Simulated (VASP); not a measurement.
# FeBiO3 (R3c) in VASP: single point with r2SCAN

Aim: the single point of FeBiO3 with r2SCAN.

Program: VASP 6.6.1. These are calculated values, not measurements. Logs are shortened: lines on timing, memory, paths and dates and some standing lists are left out, and cuts for length are marked.

## Step 1: The cell of the first run

The structure is trigonal, space group R3c (No. 161). The conventional cell has a = 5.577 Å, b = 5.577 Å, c = 13.865 Å, α = 90.00°, β = 90.00°, γ = 120.00°. Within 2.6 Å of Fe (site symmetry 3) lie 6 O at 1.95 to 2.12 Å. Within 3.1 Å of Bi (site symmetry 3) lie 6 O at 2.27 to 2.51 Å and 1 Fe at 3.08 Å. Within 2.6 Å of O (site symmetry 1) lie 2 Fe at 1.95 to 2.12 Å and 2 Bi at 2.27 to 2.51 Å.

## Step 2: Single point, r2SCAN, collinear spin, antiferromagnetic start

POSCAR reads:

```
FeBiO3
1.0
    2.7887236851      1.6100703703      4.6217688979
   -2.7887236851      1.6100703703      4.6217688979
    0.0000000000     -3.2201407405      4.6217688979
Fe Bi O
2 2 6
Direct
    0.2232100112      0.2232100112      0.2232100112
    0.7232100072      0.7232100072      0.7232100072
    0.0013513679      0.0013513679      0.0013513679
    0.5013513733      0.5013513733      0.5013513733
    0.3955950493      0.5285933798      0.9353501931
    0.9353501931      0.3955950493      0.5285933798
    0.5285933798      0.9353501931      0.3955950493
    0.4353501965      0.0285933685      0.8955950532
    0.0285933685      0.8955950532      0.4353501965
    0.8955950532      0.4353501965      0.0285933685
```

INCAR.step1 reads:

```
PREC = Accurate
ENCUT = 520
ISMEAR = 0
SIGMA = 0.02
LREAL = False
LASPH = True
NELM = 150
ISPIN = 2
MAGMOM = 4 -4 0 0 0 0 0 0 0 0
LMAXMIX = 4
NBANDS = 56
GGA = PE
ALGO = Normal
EDIFF = 1E-4
LWAVE = True
LCHARG = False
KPAR = 4
```

INCAR.step2 reads:

```
PREC = Accurate
ENCUT = 520
EDIFF = 1E-7
ISMEAR = 0
SIGMA = 0.02
LREAL = False
LASPH = True
NELM = 150
ALGO = Normal
ISIF = 2
LWAVE = False
LCHARG = True
ISPIN = 2
MAGMOM = 4 -4 0 0 0 0 0 0 0 0
LORBIT = 11
LMAXMIX = 4
METAGGA = R2SCAN
LMIXTAU = True
LVHAR = True
NBANDS = 56
ISTART = 1
KPAR = 4
```

KPOINTS reads:

```
Automatic mesh
0
Gamma
  6 6 6
```

Potentials or basis: VASP PAW PBE potentials, release 64 (Fe, Bi_d, O).

On the command line:

```
$ cat potpaw_PBE.64/Fe/POTCAR potpaw_PBE.64/Bi_d/POTCAR potpaw_PBE.64/O/POTCAR > POTCAR
$ cp INCAR.step1 INCAR
$ mpirun -np 4 vasp_std > vasp.out
$ cp INCAR.step2 INCAR
$ mpirun -np 4 vasp_std > vasp.out
```

OUTCAR:

```text
PREC = Accurate
   ENCUT = 520
   EDIFF = 1E-7
   ISMEAR = 0
   LREAL = False
   LASPH = True
   NELM = 150
   ISIF = 2
   ISPIN = 2
   LORBIT = 11
   METAGGA = R2SCAN
   ISTART = 1

 ion  position               nearest neighbor table
   1  0.223  0.223  0.223-   5 1.95   6 1.95   7 1.95   8 2.12   9 2.12  10 2.12   3 3.08   4 3.31
                             4 3.31   4 3.31
   2  0.723  0.723  0.723-   9 1.95  10 1.95   8 1.95   7 2.12   5 2.12   6 2.12   4 3.08   3 3.31
                             3 3.31   3 3.31
   3  0.001  0.001  0.001-   9 2.27   8 2.27  10 2.27   6 2.51   7 2.51   5 2.51   1 3.08   2 3.31
                             2 3.31   2 3.31
   4  0.501  0.501  0.501-   5 2.27   7 2.27   6 2.27  10 2.51   8 2.51   9 2.51   2 3.08   1 3.31
                             1 3.31   1 3.31
   5  0.396  0.529  0.935-   1 1.95   2 2.12   4 2.27   3 2.51
   6  0.935  0.396  0.529-   1 1.95   2 2.12   4 2.27   3 2.51
   7  0.529  0.935  0.396-   1 1.95   2 2.12   4 2.27   3 2.51
   8  0.435  0.029  0.896-   2 1.95   1 2.12   3 2.27   4 2.51
   9  0.029  0.896  0.435-   2 1.95   1 2.12   3 2.27   4 2.51
  10  0.896  0.435  0.029-   2 1.95   1 2.12   3 2.27   4 2.51

  LATTYP: Found a trigonal (rhomboedric) cell.
 ALAT       =     5.6329436474
 COS(alpha) =     0.5098035598

  Lattice vectors:

 A1 = (   2.7887236851,   1.6100703703,   4.6217688979)
 A2 = (  -2.7887236851,   1.6100703703,   4.6217688979)
 A3 = (   0.0000000000,  -3.2201407405,   4.6217688979)

Analysis of symmetry for initial positions (statically):
=====================================================================
 Subroutine PRICEL returns:
 Original cell was already a primitive cell.

 Routine SETGRP: Setting up the symmetry group for a
 trigonal (rhombohedral) supercell.

 Subroutine GETGRP returns: Found  6 space group operations
 (whereof  3 operations were pure point group operations)
 out of a pool of 12 trial point group operations.

The static configuration has the point symmetry C_3 .
 The point group associated with its full space group is C_3v.

Analysis of symmetry for dynamics (positions and initial velocities):
=====================================================================
 Subroutine PRICEL returns:
 Original cell was already a primitive cell.

 Routine SETGRP: Setting up the symmetry group for a
 trigonal (rhombohedral) supercell.

 Subroutine GETGRP returns: Found  6 space group operations
 (whereof  3 operations were pure point group operations)
 out of a pool of 12 trial point group operations.

The dynamic configuration has the point symmetry C_3 .
 The point group associated with its full space group is C_3v.

Analysis of structural, dynamic, and magnetic symmetry:
=====================================================================
 Subroutine PRICEL returns:
 Original cell was already a primitive cell.

 Routine SETGRP: Setting up the symmetry group for a
 trigonal (rhombohedral) supercell.

 Subroutine GETGRP returns: Found  6 space group operations
 (whereof  3 operations were pure point group operations)
 out of a pool of 12 trial point group operations.

The overall configuration has the point symmetry C_3 .
 The point group associated with its full space group is C_3v.

 Subroutine INISYM returns: Found  6 space group operations
 (whereof  3 operations are pure point group operations),
 and found     1 'primitive' translations

----------------------------------------------------------------------------------------

                                     Primitive cell

  volume of cell :     124.5116

  direct lattice vectors                    reciprocal lattice vectors
     2.788723685  1.610070370  4.621768898     0.179293489  0.103515144  0.072122458
    -2.788723685  1.610070370  4.621768898    -0.179293489  0.103515144  0.072122458
     0.000000000 -3.220140741  4.621768898     0.000000000 -0.207030289  0.072122458

  length of vectors
     5.632943647  5.632943647  5.632943647     0.219233185  0.219233185  0.219233185

  position of ions in fractional coordinates (direct lattice)
     0.223210011  0.223210011  0.223210011
     0.723210007  0.723210007  0.723210007
     0.001351368  0.001351368  0.001351368
     0.501351373  0.501351373  0.501351373
     0.395595049  0.528593380  0.935350193
[... 85 lines left out ...]
   LNONCOLLINEAR =      F non collinear calculations
   LSORBIT =      F    spin-orbit coupling
   LASPH  =      T    aspherical Exc in radial PAW
   ENCUT  =  520.0 eV  38.22 Ry    6.18 a.u.  10.47 10.47 10.47*2*pi/ulx,y,z
   NELM   =    150;   NELMIN=  2; NELMDL=  0     # of ELM steps
   EDIFF  = 0.1E-06   stopping-criterion for ELM
   LREAL  =      F    real-space projection
   EDIFFG = 0.1E-05   stopping-criterion for IOM
   NSW    =      0    number of steps for IOM
   IBRION =     -1    ionic relax: 0-MD 1-quasi-New 2-CG
   NFREE  =      0    steps in history (QN), initial steepest desc. (CG)
   ISIF   =      2    stress and relaxation
   ISYM   =      2    0-nonsym 1-usesym 2-fastsym
   POTIM  = 0.5000    time-step for ionic-motion
   TEBEG  =    0.0;   TEEND  =   0.0 temperature during run
   PSTRESS=    0.0 pullay stress
   NELECT =      82.0000    total number of electrons
   NUPDOWN=      -1.0000    fix difference up-down
   EMIN   =  10.00;   EMAX   =-10.00  energy-range for DOS
   EFERMI =   0.00;   METHOD = LEGACY
   ISMEAR =     0;   SIGMA  =   0.02  broadening in eV -4-tet -1-fermi 0-gaus
   EFERMI_NEDOS =   21; number of points for ismear=-14 and -15
   IALGO  =     38    algorithm
   IMIX   =      4    mixing-type and parameters
     AMIX     =   0.40;   BMIX     =  1.00
     AMIX_MAG =   1.60;   BMIX_MAG =  1.00
  volume/ion in A,a.u.               =      12.45        84.02
  Fermi-wavevector in a.u.,A,eV,Ry     =   1.424326  2.691587 27.602215  2.028706
  Thomas-Fermi vector in A             =   2.544829
   LORBIT       =     11    0 simple, 1 ext, 2 COOP (PROOUT), +10 PAW based schemes
   METAGGA = R2SCAN    functional components
   LHFCALC =     F    Hartree Fock is set to
   AEXX    =    0.0000 exact exchange contribution
   IVDW    =     0    specifies the selected vdW correction
   LEPSILON=     F    determine dielectric tensor
   LRPA    =     F    only Hartree local field effects (RPA)
 spin polarized calculation
 Gauss-broadening in eV      SIGMA  =   0.02
  energy-cutoff  :      520.00
  volume of cell :      124.51
 maximum number of plane-waves:      3383
 NGX is ok and might be reduce to    42
   NGX = 21   NGY = 21   NGZ = 21

 number of electron      81.9999993 magnetization      -0.0000000

 Free energy of the ion-electron system (eV)
  ---------------------------------------------------
  ext. energy  EPLUGINS =         0.00000000
  ---------------------------------------------------
  free energy    TOTEN  =      -196.38588391 eV

  energy without entropy =     -196.38588391  energy(sigma->0) =     -196.38588391

 E-fermi :   5.5996     XC(G=0): -12.0004

 val. band max:        5.4331194963   @ k =   0.3333   0.3333   0.1667
 cond. band min:       7.3102349047   @ k =   0.5000   0.5000   0.5000
 fundamental gap:      1.8771154085
 Fermi energy:         5.5995938343

 spin component 1

 k-point     1 :       0.0000    0.0000    0.0000
  band No.  band energies     occupation
      1     -17.5538      1.00000
      2     -17.5538      1.00000
      3     -17.4262      1.00000
      4     -17.4262      1.00000
      5     -17.4018      1.00000
      6     -17.3824      1.00000
[... 1333 lines left out ...]
     52      11.6030      0.00000
     53      16.4335      0.00000

 [... further k-points ...]

 spin component 2

 k-point     1 :       0.0000    0.0000    0.0000
  band No.  band energies     occupation
      1     -17.5538      1.00000
      2     -17.5538      1.00000
      3     -17.4262      1.00000
      4     -17.4262      1.00000
      5     -17.4018      1.00000
      6     -17.3824      1.00000
[... 1333 lines left out ...]
     52      11.6345      0.00000
     53      16.4352      0.00000

 [... further k-points ...]

 [bands above 53 left out]

------------------------ aborting loop because EDIFF is reached ----------------------------------------

  FORCE on cell =-STRESS in cart. coord.  units (eV):
  Direction    XX          YY          ZZ          XY          YZ          ZX
  --------------------------------------------------------------------------------------
  -------------------------------------------------------------------------------------
  Total        0.0758273      0.0758273      0.2484573      0.0000000      0.0000000      0.0000000
  in kB        0.9757221      0.9757221      3.1970731      0.0000000      0.0000000      0.0000000
  external PRESSURE =       1.7161725 kB  Pullay stress =       0.0000000 kB

 VOLUME and BASIS-vectors are now :
 -----------------------------------------------------------------------------
  energy-cutoff  :      520.00
  volume of cell :      124.51
      direct lattice vectors                 reciprocal lattice vectors
     2.788723685  1.610070370  4.621768898     0.179293489  0.103515144  0.072122458
    -2.788723685  1.610070370  4.621768898    -0.179293489  0.103515144  0.072122458
     0.000000000 -3.220140741  4.621768898     0.000000000 -0.207030289  0.072122458

 POSITION                                       TOTAL-FORCE (eV/Angst)
 -----------------------------------------------------------------------------------
      0.00000      0.00000      3.09488         0.000000      0.000000      0.009908
      0.00000      0.00000     10.02753         0.000000      0.000000      0.009908
      0.00000      0.00000      0.01874         0.000000     -0.000000     -0.110292
      0.00000      0.00000      6.95139         0.000000     -0.000000     -0.110292
     -0.37090     -1.52395      8.59436        -0.003234     -0.035736      0.033461
      1.50523      0.44077      8.59436         0.032566      0.015067      0.033461
     -1.13433      1.08318      8.59436        -0.029332      0.020669      0.033461
      1.13433     -2.13696      6.28347         0.029332      0.020669      0.033461
     -2.41783      0.08612      6.28347         0.003234     -0.035736      0.033461
      1.28350      2.05084      6.28347        -0.032566      0.015067      0.033461
 -----------------------------------------------------------------------------------
    total drift:                                0.000013     -0.000001     -0.001533

  FREE ENERGIE OF THE ION-ELECTRON SYSTEM (eV)
  ---------------------------------------------------
  free  energy   TOTEN  =      -196.3858839081 eV

  energy  without entropy=     -196.3858839081  energy(sigma->0) =     -196.38588391

 total charge

# of ion       s       p       d       tot
------------------------------------------
    1        0.368   0.544   5.851   6.764
    2        0.368   0.544   5.851   6.764
    3        1.616   0.839  10.021  12.476
    4        1.616   0.839  10.021  12.476
    5        1.577   3.454   0.000   5.031
    6        1.577   3.454   0.000   5.031
    7        1.577   3.454   0.000   5.031
    8        1.577   3.454   0.000   5.031
    9        1.577   3.454   0.000   5.031
   10        1.577   3.454   0.000   5.031
--------------------------------------------------
tot         13.430  23.490  31.745  68.664

 magnetization (x)

# of ion       s       p       d       tot
------------------------------------------
    1        0.011   0.012   3.933   3.956
    2       -0.011  -0.012  -3.933  -3.956
    3        0.001  -0.006   0.000  -0.004
    4       -0.001   0.006  -0.000   0.004
    5        0.002   0.066   0.000   0.068
    6        0.002   0.066   0.000   0.068
    7        0.002   0.066   0.000   0.068
    8       -0.002  -0.066   0.000  -0.068
    9       -0.002  -0.066   0.000  -0.068
   10       -0.002  -0.066   0.000  -0.068
--------------------------------------------------
tot          0.000   0.000   0.000   0.000
```

It took 9.5 min on 4 MPI ranks of AMD EPYC 7R13 (Zen 3), shared host; peak memory 0.57 GiB.

What came out:

```
Free energy                                           : -196.3859 eV
Pressure                                              : 0.2 GPa
Largest force                                         : 0.110 eV/Å
Band gap on the k mesh                                : 1.88 eV (least direct gap 1.91 eV)
Net moment                                            : 0.00 μB per cell
Site moments                                          : Fe +3.96, -3.96; Bi -0.00, +0.00; O +0.07, -0.07 (each value once) μB
Valence electrons inside the program's atomic spheres : Fe 6.76; Bi 12.48; O 5.03
```

Forces in eV/Å, atoms in the order of the input:
```
Fe   0.000  0.000  0.010
Fe   0.000  0.000  0.010
Bi   0.000  0.000 -0.110
Bi   0.000  0.000 -0.110
O   -0.003 -0.036  0.033
O    0.033  0.015  0.033
O   -0.029  0.021  0.033
O    0.029  0.021  0.033
O    0.003 -0.036  0.033
O   -0.033  0.015  0.033
```

Stress tensor (GPa, compression positive):
```
0.10 0.00 0.00
0.00 0.10 0.00
0.00 0.00 0.32
```

Caveat: the PAW data sets were made with another functional, which shifts forces and pressure a little; spin-orbit coupling is left out, which moves the levels of the heavy elements. A k mesh can miss the band edges.
